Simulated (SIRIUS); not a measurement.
Crystal: TiSi.

```xyz
2
Lattice="1.8162 -2.1176 0.0000 1.8162 2.1176 0.0000 0.0000 0.0000 3.8039" Properties=species:S:1:pos:R:3 pbc="T T T"
Ti    1.8162    0.0000    0.0000
Si    0.0000    0.0000    1.9020
```

The cell comes from a database or a generator and needn't be the stable form of this composition.

Base run:

| Item | Value |
| --- | --- |
| Program | SIRIUS 7.10.0 |
| Functional | revPBE |
| Potentials or basis | PseudoDojo 0.4.1 PBE standard (scalar relativistic) |
| Cutoff | 1152 eV |
| Density cutoff | 4606 eV |
| k mesh | 7 × 7 × 5 |
| Occupations | fermi-dirac, width 0.05 eV |
| Spin | no spin polarisation |

Its results: band gap on the k mesh none (metal or under the smearing width); pressure 1.5 GPa.

After a change of settings the same cell gave: band gap on the k mesh none (metal or under the smearing width); pressure -6.3 GPa. Which change was it?
A. functional from revPBE to BLYP; libxc names from ["XC_GGA_X_PBE_R", "XC_GGA_C_PBE"] to ["XC_GGA_X_B88", "XC_GGA_C_LYP"]
B. functional from revPBE to RPBE; libxc names from ["XC_GGA_X_PBE_R", "XC_GGA_C_PBE"] to ["XC_GGA_X_RPBE", "XC_GGA_C_PBE"]
C. functional from revPBE to LDA; libxc names from ["XC_GGA_X_PBE_R", "XC_GGA_C_PBE"] to ["XC_LDA_X", "XC_LDA_C_PW"]
D. functional from revPBE to PW91; libxc names from ["XC_GGA_X_PBE_R", "XC_GGA_C_PBE"] to ["XC_GGA_X_PW91", "XC_GGA_C_PW91"]

C.

Caveats: the potentials were made for another functional, which shifts forces and pressure.

Run times: 10 timed runs behind this (inputs of 2 atoms) took 29 to 36 s of wall time each (median 30 s), on one thread of Arm Neoverse V2. Among them: PW91 single point, 29 s; PBE single point, 30 s; BLYP single point, 30 s; revPBE single point, 30 s; LDA single point, 30 s; RPBE single point, 30 s. The times give a sense of scale, and aren't a controlled comparison. The hosts were shared with other jobs, which can slow a run.
